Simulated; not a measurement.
## Pressure against volume: ZrRh

```xyz
2
Lattice="3.2950 0.0000 0.0000 0.0000 3.2950 0.0000 0.0000 0.0000 3.2950" Properties=species:S:1:pos:R:3 pbc="T T T"
Zr    1.6475    1.6475    1.6475
Rh    0.0000    0.0000    0.0000
```

The geometry is COD entry 1523579, unchecked; take it as a test cell.

Spin polarisation is left out, and whether a magnetic state lies lower isn't shown here.

Levels of theory: DFT, PBEsol, all-electron LAPW, scalar-relativistic; DFT, PBEsol, PAW with the program's default frozen-core files, scalar-relativistic.

For LAPW: a Γ-centred 11×11×11 k mesh, Fermi–Dirac smearing of 0.05 eV, basis error target 1 meV/atom, no spin polarisation. PAW takes a cutoff of 420 eV at this cell (files made with PBE, cores remade for this functional). The runs share mesh, smearing and spin set-up. Plane-wave (PAW) pressures include the program's estimate of the Pulay term.

The cell above is scaled evenly, with fractional coordinates and shape held.

| V/V(cell) | V (Å³/atom) | P, LAPW (GPa) | P, PAW (GPa) | free energy over the lowest listed, PAW (meV/atom) |
| --- | --- | --- | --- | --- |
| 0.9400 | 16.814 | 4.71 | 4.71 | 6.0 |
| 0.9600 | 17.171 | 0.72 | 0.72 | 0.0 |
| 0.9800 | 17.529 | -2.87 | -2.88 | 2.5 |
| 0.9900 | 17.708 | -4.53 | -4.54 | 6.6 |
| 1.0000 | 17.887 | -6.11 | -6.11 | 12.6 |
| 1.0100 | 18.066 | -7.60 | -7.60 | 20.2 |
| 1.0200 | 18.245 | -9.02 | -9.02 | 29.5 |
| 1.0400 | 18.602 | -11.63 | -11.63 | 52.6 |
| 1.0600 | 18.960 | ? | ? | ? |

(1) Fill in the row V/V(cell) = 1.0600.

(2) What do Birch–Murnaghan fits to the pressures give?

Answers

(1) P, LAPW (GPa) = -13.98, P, PAW (GPa) = -13.98, free energy over the lowest listed, PAW (meV/atom) = 81.3.

(2) LAPW: V0 = 17.24 Å³/atom, B0 = 179 GPa, B0′ = 4.1; PAW: V0 = 17.24 Å³/atom, B0 = 179 GPa, B0′ = 4.1.

Cost: 18 timed runs behind this (inputs of 2 atoms) took 3.1 to 41 s of wall time each (median 15 s), on one thread of Arm Neoverse V1 or Intel Xeon Platinum 8488C (Sapphire Rapids). Launch command: `dft run input.yaml --threads 1 --pin off --max-ram 3072MiB --backend cpu --events-out ev --progress --plain --runs-dir out`. The hosts were shared with other jobs. The program was a development build.
